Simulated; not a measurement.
**In3GaN4: a vibration from a frozen displacement**

All numbers below come from an electronic-structure code, DFT PBEsol, scalar-relativistic, plane waves, PAW. The runs took a 420 eV cutoff, a Γ-centred 12×12×4 mesh and Gaussian smearing (0.15 eV). No spin polarisation. Energies are free energies at this smearing, counted from the undisturbed cell; pressure is positive in compression.

The undisturbed cell (relaxed at this level; it needn't be the usual structure):

```xyz
8
Lattice="3.4467 0.0000 0.0000 -1.7234 2.9850 0.0000 0.0000 0.0000 11.2348" Properties=species:S:1:pos:R:3 pbc="T T T"
In   -1.7234    2.9850    8.4187
In    0.0000    1.9900    0.0972
In    0.0000    1.9900    5.5031
Ga   -1.7234    2.9850    2.7736
N    -1.7234    2.9850    0.8437
N    -1.7234    2.9850    6.2670
N     0.0000    1.9900    3.3266
N     0.0000    1.9900    9.1799
```

Atom 7 (N) is moved by x along the Cartesian unit vector (0.000, -0.625, -0.780); the cell and all other atoms stay fixed. The cell's volume is 115.59 Å³; the moved atoms weigh 14.007 u together and the others 456.198 u.

```
  x (Å)  ΔE (meV/cell) total force on the moved atoms along the move (eV/Å) pressure (GPa)
-0.3000         547.99                                                3.8174          2.1968
-0.2250         301.96                                                2.7591          1.3478
-0.1500         132.02                                                1.7850          0.7014
-0.0750          32.63                                                0.8739          0.2518
 0.0000           0.00                                                0.0000         -0.0014
 0.0750          32.44                                               -0.8666         -0.0530
 0.1500         130.61                                               -1.7582          0.1081
 0.2250         297.63                                               -2.7083          0.4985
 0.2625         408.62                                               -3.2157          0.7862
 0.3000         539.13                                               -3.7496          1.1393
```

Question: What frequency belongs to this motion?

Answer: The force constant is k = −dF/dx = 11.603 eV/Å², from the parabola through x = -0.0750, 0 and 0.0750. In every cell the moved atoms swing against the rest, so the mass is μ = m₁m₂/(m₁ + m₂) = 13.590 u, and ν̃ = 521.5 cm⁻¹ × √(|k|/μ) = 482 cm⁻¹. The pattern needn't be a normal mode: ν̃² is then a weighted mean of the squared nonzero frequencies at the zone centre of this cell, so it lies between the lowest and the highest of them.

Question: How far does the harmonic law reach?

Answer: At x = -0.300 Å, kx²/2 = 522.14 meV against the computed 547.99 meV (+5.0 %): the well is still close to harmonic there.

In a metal these slopes depend on the k mesh and the smearing.

Time and hardware: 10 of the runs behind this (PBEsol single point; inputs of 8 atoms) took 23 to 45 s of wall time each (median 32 s), on 2 threads of Arm Neoverse V1 or Arm Neoverse V2. Launch command: `dft run input.yaml --threads 2 --pin off --max-ram 5120MiB --backend cpu --events-out ev --progress --plain --runs-dir out`. The hosts were shared with other jobs. The program was a development build.
